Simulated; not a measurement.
Elastic constants of KTlO2 (R-3m), step by step

```
K Tl O
1.0
     1.72303    0.99479    6.05762
    -1.72303    0.99479    6.05762
     0.00000   -1.98959    6.05762
K Tl O
1 1 2
Direct
  0.50000 0.50000 0.50000
  0.00000 0.00000 0.00000
  0.73253 0.73253 0.73253
  0.26747 0.26747 0.26747
```

Conventional cell: a = 3.446 Å, b = 3.446 Å, c = 18.173 Å, α = 90.00°, β = 90.00°, γ = 120.00°. Around K (atom 1) lie 6 O at 2.70 Å. Tl (atom 2) is surrounded by 6 O at 2.32 Å. O (atom 3) has 3 Tl at 2.32 Å as nearest neighbours.

Level of theory, where no other is named: PBEsol, all-electron LAPW, scalar-relativistic. k mesh 8×8×8, strains of ±0.005, fixed occupations, basis error target 1 meV/atom. The cell was relaxed by PAW under this functional. This phase needn't be the one found at ambient conditions.

The cell is trigonal and carries a residual pressure of 0.02 GPa at this level. Each strain component that symmetry leaves independent is applied at ±0.005, the ions relax wherever a strain frees them, and the stress (tension positive, GPa) is read. Shears are engineering strains, γ = 2ε.

```
strain    size      σxx      σyy      σzz      σyz     σxz     σxy
    xx  -0.005  -0.7297  -0.4142  -0.2343   0.0130  0.0000  0.0000
    xx  +0.005   0.6469   0.3625   0.2248  -0.0199  0.0000  0.0000
    zz  -0.005  -0.2597  -0.2597  -0.6364   0.0000  0.0000  0.0000
    zz  +0.005   0.1996   0.1996   0.6255   0.0000  0.0000  0.0000
    yz  -0.005  -0.0096  -0.0414  -0.0031  -0.1581  0.0000  0.0000
    yz  +0.005  -0.0426  -0.0084  -0.0031   0.1591  0.0000  0.0000
```

A central difference gives one constant, for example C11 ≈ (0.6469 − (-0.7297))/(0.01) = 137.7 GPa; the program then imposes the crystal's symmetry on the whole matrix.

(1) What are the independent elastic constants?

(2) Is the crystal stable against homogeneous strain?

(3) What moduli does a random aggregate of grains have?

(4) With the density of 7.343 g/cm³, how fast does sound travel, and what Debye temperature follows?

(5) How far do the constants move if PAW replaces LAPW in the same cell?

(6) How far do the constants move if all-electron PAW (datasets made for the crystal) replaces LAPW in the same cell?

(7) How do the constants change if the ions are clamped to the homogeneous strain?

Results:

(1) C11 = 137.7, C12 = 77.7, C13 = 45.9, C14 = -3.3, C33 = 126.2, C44 = 31.7 GPa.

(2) The least eigenvalue of the 6×6 matrix is 27.5 GPa, so yes.

(3) Voigt and Reuss bounds: B from 80.8 to 82.3 and G from 32.7 to 34.2 GPa; their means are B = 81.6 and G = 33.4 GPa. Then E = 9BG/(3B + G) = 88.3 GPa, ν = (3B − 2G)/(6B + 2G) = 0.320 and B/G = 2.44, on the ductile side of Pugh's 1.75 (a rule of thumb, made for metals; it doesn't predict ductility here).

(4) 

```csv
direction,slow (m/s),middle (m/s),fast (m/s)
x,1934,2160,4330
y,2021,2075,4331
z,2079,2079,4146
```

The mean of v⁻³ over directions and branches gives v_m = 2381 m/s and θ_D = (ħ/k_B) v_m (6π²n)^(1/3) = 284 K, n being atoms per volume. Young's modulus spans 75 to 107 GPa over directions, and the universal anisotropy index is 0.23.

(5) 

```tsv
constant	LAPW (GPa)	PAW (GPa)	difference
C11	137.7	138.2	0.5
C12	77.7	77.9	0.2
C13	45.9	46.0	0.1
C14	-3.3	-3.2	0.1
C33	126.2	126.1	-0.1
C44	31.7	31.6	-0.1
```

(6) 

```
constant  LAPW (GPa)  all-electron PAW (datasets made for the crystal) (GPa)  difference
     C11       137.7                                                   137.6        -0.1
     C12        77.7                                                    77.7         0.0
     C13        45.9                                                    46.0         0.1
     C14        -3.3                                                    -3.3         0.0
     C33       126.2                                                   126.1        -0.1
     C44        31.7                                                    31.6        -0.1
```

(7) Clamped values, with the change against relaxed ions: C11 = 156.5 (+18.9), C12 = 83.5 (+5.8), C13 = 58.8 (+12.9), C14 = -6.4 (-3.1), C33 = 139.6 (+13.4), C44 = 33.2 (+1.5) GPa.

Keep in mind: no spin-orbit coupling on heavy atoms; the frozen-core PAW files of the compared runs were fitted under PBE, their cores solved anew for this functional.

Timing: 4 timed runs behind this (PBEsol elastic-constant; inputs of 4 atoms) needed 61 s to 12 min of wall time each, on 2 threads of Intel Xeon 6975P-C (Granite Rapids). Launch command: `dft run input.yaml --threads 2 --pin off --max-ram 5120MiB --backend cpu --events-out ev --progress --plain --runs-dir out`. The hosts were shared, and the program was a development build.
